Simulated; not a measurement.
## RbVF3: do energies and stresses tell the same story?

All numbers below come from DFT PBE, scalar-relativistic, plane waves, PAW.

Plane waves to 420 eV, a k mesh through Γ of 8×8×8 on the computed 5-atom cell and Gaussian smearing (0.02 eV); collinear spin from starting moments 0 2.49 0 0 0 μB.

Relaxed cell: Pm-3m, a = 4.234 Å, b = 4.234 Å, c = 4.234 Å, α = 90.00°, β = 90.00°, γ = 90.00°, 5 atoms in the primitive cell. Whether it is the stable form of this composition wasn't checked.

Energies at zero smearing and pressures from the stress tensor, at volumes with shape and atoms relaxed:
| V (Å³/atom) | E − E(first) (meV/atom) | P (GPa) |
| --- | --- | --- |
| 13.355 | 0.00 | 11.61 |
| 13.810 | -27.61 | 7.93 |
| 14.266 | -45.58 | 4.83 |
| 14.721 | -55.52 | 2.23 |
| 15.176 | -58.66 | 0.04 |
| 15.632 | -56.06 | -1.81 |
| 16.087 | -48.65 | -3.37 |
| 16.694 | -32.58 | -5.07 |

Check P = −dE/dV between neighbouring volumes, and get the bulk modulus from the pressures alone.

With 1 eV/Å³ = 160.2 GPa:
| middle V (Å³/atom) | −ΔE/ΔV (GPa) | mean P (GPa) |
| --- | --- | --- |
| 13.583 | 9.715 | 9.770 |
| 14.038 | 6.326 | 6.377 |
| 14.493 | 3.496 | 3.528 |
| 14.949 | 1.104 | 1.132 |
| 15.404 | -0.914 | -0.887 |
| 15.859 | -2.607 | -2.588 |
| 16.390 | -4.241 | -4.217 |

The two differ by 0.06 GPa at most. The mean of two end pressures misses the average over a step by about ΔV² P″/12, up to 0.05 GPa here; with that taken off 0.01 GPa remains. Around V = 15.176 Å³/atom, the two neighbours give B = −V ΔP/ΔV = 15.176 × 4.04 / 0.911 = 67.3 GPa, against B0 = 66.7 GPa from the Birch–Murnaghan fit of the energies.

The cell holds one magnetic atom, so it can only be ferromagnetic; an antiferromagnetic order may lie lower.

Only this magnetic start was tried.

Symmetry holds off the tilts and polar distortions that many cubic perovskites undergo.

Timing: 9 of the runs behind this (inputs of 5 atoms) needed 9.8 to 51 s of wall time each (median 11 s), on one thread of Arm Neoverse V2. Among them: PBE single point (7 runs), 9.8 to 14 s each; PBE cell relaxation, 51 s. Launch command: `dft run input.yaml --threads 1 --pin off --max-ram 2560MiB --backend cpu --events-out ev --progress --plain --runs-dir out`. Each time covers all that its run computed. The hosts were shared, so the times are rough. The program was a development build.
